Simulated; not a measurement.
Density of states of a MgCuAs cell (a random packing of atoms, relaxed), per eV and atom, broadened by Gaussian smearing of width 0.1 eV and averaged over bins of 0.3 eV, from 8 eV under the Fermi level at most up to where the solved bands end.

All numbers below come from DFT PBE, scalar-relativistic, plane waves, PAW.

Cutoff 420 eV; k points 4×5×5 on the computed 15-atom cell (Γ-centred); Gaussian smearing, width 0.10 eV; no spin polarisation.

```
CELL_PARAMETERS angstrom
6.64180 -0.41593 -1.52382
-0.45717 6.35004 0.56227
-1.62689 0.56958 6.89609
ATOMIC_POSITIONS crystal
Mg 0.18238 0.26753 0.71987
Mg 0.65523 0.03901 0.67645
Mg 0.71374 0.52076 0.73272
Mg 0.01620 0.59435 0.26684
Mg 0.46664 0.69130 0.15022
Cu 0.75227 0.37173 0.42852
Cu 0.33535 0.10025 0.16497
Cu 0.02731 0.66092 0.63151
Cu 0.19773 0.97261 0.46252
Cu 0.90611 0.05983 0.09181
As 0.05675 0.85404 0.94188
As 0.63444 0.29040 0.05931
As 0.41584 0.71349 0.75332
As 0.79056 0.97549 0.38212
As 0.34811 0.33651 0.40384
```

| E − E_F (eV) | total | Cu 3d | As 4p | Mg 3s | Cu 4s |
| --- | --- | --- | --- | --- | --- |
| -6.60 | 0.092 | 0.004 | 0.039 | 0.015 | 0.028 |
| -6.30 | 0.279 | 0.019 | 0.128 | 0.039 | 0.079 |
| -6.00 | 0.307 | 0.027 | 0.155 | 0.033 | 0.074 |
| -5.70 | 0.344 | 0.043 | 0.189 | 0.037 | 0.058 |
| -5.40 | 0.465 | 0.078 | 0.253 | 0.060 | 0.053 |
| -5.10 | 0.509 | 0.119 | 0.264 | 0.057 | 0.046 |
| -4.80 | 0.465 | 0.149 | 0.221 | 0.042 | 0.033 |
| -4.50 | 0.669 | 0.293 | 0.278 | 0.039 | 0.035 |
| -4.20 | 0.948 | 0.554 | 0.305 | 0.031 | 0.031 |
| -3.90 | 1.475 | 1.077 | 0.301 | 0.033 | 0.034 |
| -3.60 | 1.830 | 1.530 | 0.210 | 0.030 | 0.029 |
| -3.30 | 2.139 | 1.854 | 0.186 | 0.026 | 0.036 |
| -3.00 | 2.274 | 2.025 | 0.146 | 0.025 | 0.035 |
| -2.70 | 1.725 | 1.448 | 0.170 | 0.027 | 0.034 |
| -2.40 | 0.936 | 0.610 | 0.218 | 0.033 | 0.028 |
| -2.10 | 0.588 | 0.278 | 0.219 | 0.027 | 0.022 |
| -1.80 | 0.574 | 0.210 | 0.267 | 0.027 | 0.022 |
| -1.50 | 0.589 | 0.180 | 0.307 | 0.026 | 0.023 |
| -1.20 | 0.532 | 0.132 | 0.301 | 0.022 | 0.025 |
| -0.90 | 0.486 | 0.098 | 0.295 | 0.022 | 0.024 |
| -0.60 | 0.420 | 0.075 | 0.263 | 0.017 | 0.024 |
| -0.30 | 0.126 | 0.018 | 0.079 | 0.006 | 0.010 |
| 0.00 | 0.020 | 0.002 | 0.010 | 0.002 | 0.001 |
| 0.30 | 0.230 | 0.017 | 0.084 | 0.048 | 0.017 |
| 0.60 | 0.328 | 0.023 | 0.107 | 0.076 | 0.026 |
| 0.90 | 0.306 | 0.019 | 0.088 | 0.069 | 0.034 |
| 1.20 | 0.363 | 0.019 | 0.089 | 0.087 | 0.050 |
| 1.50 | 0.378 | 0.017 | 0.087 | 0.077 | 0.058 |
| 1.80 | 0.415 | 0.015 | 0.093 | 0.072 | 0.068 |

The columns after the total are the largest Löwdin projections on the valence shells of the potentials, so they needn't add up, and the weight of a shell that a potential lacks goes to other orbitals. The cell has a gap on the mesh of 0.32 eV.

The relaxation stopped before its thresholds.

The k mesh is coarse. An odd mesh misses points on the zone edge, so a gap read on it can be too wide.

Cost: 2 runs of about 22 core-minutes in all (earlier runs that led there not counted), on Intel Xeon Platinum 8259CL (Skylake/Cascade Lake) (shared hosts).